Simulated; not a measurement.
**SrFeO3: the effect of starting spin order**

The system is SrFeO3.

```
CELL_PARAMETERS angstrom
3.82881 0.00000 0.00000
0.00000 3.82881 0.00000
0.00000 0.00000 3.82881
ATOMIC_POSITIONS crystal
Sr 0.00000 0.00000 0.00000
Fe 0.50000 0.50000 0.50000
O 0.50000 0.50000 0.00000
O 0.50000 0.00000 0.50000
O 0.00000 0.50000 0.50000
```

The cell is a database's computed one.

Alike in all runs:

```yaml
Program: an electronic-structure code
Task: single point
Functional: PBEsol
Potentials_or_basis: built-in PAW
Cutoff: "420 eV (not typed: the program's choice for these potentials)"
k_mesh: 7 × 7 × 7
Occupations: fermi-dirac, width 0.05 eV
```

Task: One run gave: energy over the lowest run 194.6 meV/atom; final net moment 0.00 μB; final largest site moment 0.00 μB. Which starting spin order did it use?
A. fm
B. ferromagnetic start, larger moments
C. spin off
D. random

Result: C.

```csv
starting spin order,spin,starting moments,energy over the lowest run (meV/atom),final net moment (μB),final largest site moment (μB)
spin off,no spin polarisation,-,194.6,0.00,0.00
fm,"collinear spin, ferromagnetic start","[0.0, 3.0, 0.0, 0.0, 0.0] μB",0.0,3.33,2.56
random,"collinear spin, random start","[0.0, 1.49, 0.0, 0.0, 0.0] μB",0.0,3.33,2.56
"ferromagnetic start, larger moments","collinear spin, ferromagnetic start","[0.0, 4.5, 0.0, 0.0, 0.0] μB",0.0,3.33,2.56
```

Caveats: a cell with one magnetic atom can't hold antiferromagnetic order, which such compounds often take (some runs).

Cost: 4 timed runs behind this (PBEsol single point; inputs of 5 atoms) took 2.6 to 9.8 s of wall time each, on 2 threads of AMD EPYC 7571. Launch command: `dft run input.yaml --threads 2 --pin off --max-ram 5632MiB --backend cpu --events-out ev --progress --plain --runs-dir out`. The hosts were shared, and the program was a development build.
